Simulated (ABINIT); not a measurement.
Runs of ABINIT 10.8.3 (patched build) on SnAs. Symmetry: Fm-3m, No. 225, cubic system. The conventional cell has a = 5.681 Å, b = 5.681 Å, c = 5.681 Å, α = 90.00°, β = 90.00°, γ = 90.00°. Sn (site symmetry m-3m) has 6 As at 2.84 Å as nearest neighbours. As (site symmetry m-3m) has 6 Sn at 2.84 Å as nearest neighbours. 

| task | level | potentials or basis | k mesh | cutoff (eV) | fine-grid cutoff | gap on the mesh (eV) | pressure (GPa) |
| --- | --- | --- | --- | --- | --- | --- | --- |
| band structure | LDA | JTH PAW LDA v2.0 sp | 8 × 8 × 8 | 408 | 816.342 eV | none | -0.2 |
| single point | r2SCAN | JTH PAW PBE v2.0 | 6 × 6 × 6 | 490 | 979.61 eV | none | - |
| single point | PBEsol | JTH PAW PBE v2.0 | 6 × 6 × 6 | 599 | 1197.3 eV | none | (a) |
| band structure | PBEsol | JTH PAW PBE v2.0 sp | 8 × 8 × 8 | 408 | 816.342 eV | none | - |
| band structure | PBEsol | PseudoDojo NC SR PBEsol v0.4.1 standard | 8 × 8 × 8 | 1143 | - | none | 1.5 |

Alike in all rows: no spin polarisation; cell as given; smearing fermi-dirac 0.05 eV.

Fill in the values left out.

(a) 1.1.

Caveats: spin-orbit coupling is left out, which moves the levels of the heavy elements (some runs); the PAW data sets were made with another functional, which shifts forces and pressure a little (some runs); this set keeps more shells in the core, which shifts pressures and gaps (some runs).

A k mesh can miss the band edges, and the runs leave out spin-orbit coupling on As, Sn.

A gap of «none» marks a metal or a gap under the smearing width.

The runs don't all hold the same shells in valence.

Wall time of the runs with 2 atoms in the input: LDA band structure, 19 s; PBEsol single point, 24 s; r2SCAN single point, 37 s; PBEsol band structure (2 runs), 35 s to 3.9 min each. They ran on one thread of Arm Neoverse V1 or Arm Neoverse V2. Launch command: `abinit run.abi > log 2>&1`. Each time covers all that its run computed. The hosts were shared with other jobs.
